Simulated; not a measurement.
**Equilibrium volume of GaAs by functional**

```
Ga As
1.0
     0.00000    2.82685    2.82685
     2.82685    0.00000    2.82685
     2.82685    2.82685    0.00000
Ga As
1 1
Direct
  0.00000 0.00000 0.00000
  0.75000 0.75000 0.75000
```

The cell is COD entry 9008845, as deposited and not checked against the literature; nothing was relaxed.

All-electron LAPW, scalar-relativistic.

The runs use a Γ-centred 10×10×10 k mesh, Fermi–Dirac smearing of 0.08 eV, basis error target 1 meV/atom, no spin polarisation.

With PBE, a Birch–Murnaghan fit over five volumes gives V0 = 23.72 Å³/atom, B0 = 60.2 GPa and B0′ = 4.76. At the listed cell (22.59 Å³/atom) the functionals give these pressures:

| functional | P (GPa) |
| --- | --- |
| PBE | 3.29 |
| LDA | -1.84 |
| PBEsol | 0.21 |
| r²SCAN | 0.56 |

**Question.** Taking the stiffness at this cell, B = B0 + B0′P = 75.9 GPa, to hold for all functionals, estimate each one's zero-pressure volume for this shape.

**Answer.** Murnaghan's form from the cell, V0 = V (1 − B0′P/B)^(−1/B0′), gives LDA 22.08, PBEsol 22.65, r²SCAN 22.76 Å³/atom, against 23.72 for PBE; in length, LDA -2.4 %, PBEsol -1.5 %, r²SCAN -1.4 % from PBE. Each functional's own stiffness differs, by 20 to 30 % at times, and the shifts of volume are uncertain by as much.

**Question.** A second LDA run at V/V(cell) = 1.04 gives -4.15 GPa. Use both LDA points to improve its estimate.

**Answer.** The mean modulus over that step is −ΔP/Δln V = 59 GPa. A Murnaghan curve with the same B0′ through both points has B0 = 73 GPa and V0 = 21.99 Å³/atom, which replaces the first estimate of 22.08.

**Question.** A second PBEsol run at V/V(cell) = 0.96 gives 3.36 GPa. Use both PBEsol points to improve its estimate.

**Answer.** The mean modulus over that step is −ΔP/Δln V = 77 GPa. A Murnaghan curve with the same B0′ through both points has B0 = 69 GPa and V0 = 22.66 Å³/atom, which confirms the first estimate of 22.65.

Run times: 10 timed runs behind this (inputs of 2 atoms) needed 12 to 28 s of wall time each (median 17 s), on one thread (processor not recorded). The program was a development build.
